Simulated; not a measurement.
**ZrRu: what symmetry allows forces and stress to be**

```yaml
crystal:
  lattice:
    - [3.11987, 0.00000, 0.00000]
    - [0.00000, 3.11987, 0.00000]
    - [0.00000, 0.00000, 3.41237]
  atoms:
    - { symbol: Zr, position: [0.50000, 0.50000, 0.48154] }
    - { symbol: Ru, position: [0.00000, 0.00000, 0.01846] }
```

Level of theory: DFT PBEsol, scalar-relativistic, plane waves, PAW.

Settings: cutoff 420 eV, Γ-centred mesh 12×12×12 on the computed 2-atom cell, Gaussian smearing of 0.10 eV; no spin polarisation.

This distorted cell has space group P4mm, with 8 operations.

Question: Without a calculation: in which directions can each atom feel a force?

Answer: A force must be left unchanged by every operation that keeps its atom in place, so it lies in the space that those operations leave fixed. Atoms that the group maps onto each other feel forces of one size.
```json
{"atom": "Zr1", "site symmetry": "4mm", "operations at the site": "8", "equivalent to atom": "1", "allowed force (Cartesian)": "along (0.00, 0.00, 1.00)"}
{"atom": "Ru2", "site symmetry": "4mm", "operations at the site": "8", "equivalent to atom": "2", "allowed force (Cartesian)": "along (0.00, 0.00, 1.00)"}
```

That leaves 2 independent force components of 6, tied by 1 condition that the forces sum to zero, so 1 remains. A relaxation in this cell that keeps the symmetry moves the atoms in these directions alone.

Question: And the stress tensor?

Answer: It must be invariant under the point group, which leaves 2 independent components: yz, xz, xy vanish; xx = yy.

Question: Do the computed values obey this?

Answer: Yes. Forces (eV/Å):
```
Zr1  0.000  0.000  0.799
Ru2  0.000  0.000 -0.799
```

Stress (GPa, compression positive, xx yy zz yz xz xy): 10.09 10.09 -6.18 0.00 0.00 0.00. The program imposes the same operations on density, forces and stress, so this confirms the analysis and is no independent test of the calculation.

The PBEsol single point behind this (2 atoms in its input) took 6.6 s on one thread (processor not recorded). The program was a development build.
